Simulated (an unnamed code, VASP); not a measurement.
**One calculation of O, two programs**

```xyz
4
Lattice="2.6635 -0.0279 -0.0340 -1.3559 2.2536 0.0004 -0.0873 -0.0491 6.5524" Properties=species:S:1:pos:R:3 pbc="T T T"
O    -0.0053    1.4761    1.0422
O     1.2956    0.6600    4.3562
O    -0.0656    1.4708    2.2161
O     1.2870    0.6431    5.4299
```

Alike in both runs: task single point; functional r2SCAN; k mesh 6 × 6 × 2; no spin polarisation.

```csv
,VASP,unnamed code
version,VASP 6.6.1,unnamed code
potentials or method,"VASP PAW PBE potentials, release 64 (O)","plane waves, PAW"
plane-wave cutoff (eV),520,650
occupations,"methfessel-paxton of order 1, width 0.1 eV",cold
valence electrons in the cell,24,24
```

|  | VASP | unnamed code | unnamed code less VASP |
| --- | --- | --- | --- |
| rms of the force components (eV/Å) | 8.258 | 6.257 | -2.0013 |

Atom by atom the forces differ by 2.051 eV/Å (rms over components). The unnamed code warned: «stress_scf_threshold_loose».

Caveats: the k mesh is coarse (spacing up to 0.48 Å⁻¹), so the values aren't converged; the standard files for N, O and F lose accuracy on very short bonds; spin is off for a triplet molecule; the PAW data sets were made with another functional, which shifts forces and pressure a little (VASP).
